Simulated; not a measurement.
**Straining MgPd**

Theory: DFT PBE, scalar-relativistic, plane waves, PAW. (420 eV cutoff, 14×14×14 k-mesh, Gaussian smearing of 0.10 eV, no spin polarisation)

The relaxed crystal:

```yaml
crystal:
  lattice:
    - [3.18614, 0.00000, 0.00000]
    - [0.00000, 3.18614, 0.00000]
    - [0.00000, 0.00000, 3.18614]
  atoms:
    - { symbol: Mg, position: [0.00000, 0.00000, 0.00000] }
    - { symbol: Pd, position: [0.50000, 0.50000, 0.50000] }
```

Deformation: c alone is stretched, the rest of the cell is held and the atoms relax, all within the symmetry that the strain leaves. Energies are extrapolated to zero smearing. Stress is positive in compression, on the Cartesian axes of the cell above.

Strains computed: -6.0, -4.0, -2.0, +2.0, +4.0, +6.0 %.

Question: At which strain does the energy stand 1.7 meV/atom over the relaxed crystal with σxx = -1.83, σyy = -1.83, σzz = -1.65 GPa?

Answer: +2.0 %.

Timing: 7 of the runs behind this (PBE single point; inputs of 2 atoms) took 3.7 to 8.4 s of wall time each (median 8.1 s), on one thread (processor not recorded). The program was a development build.
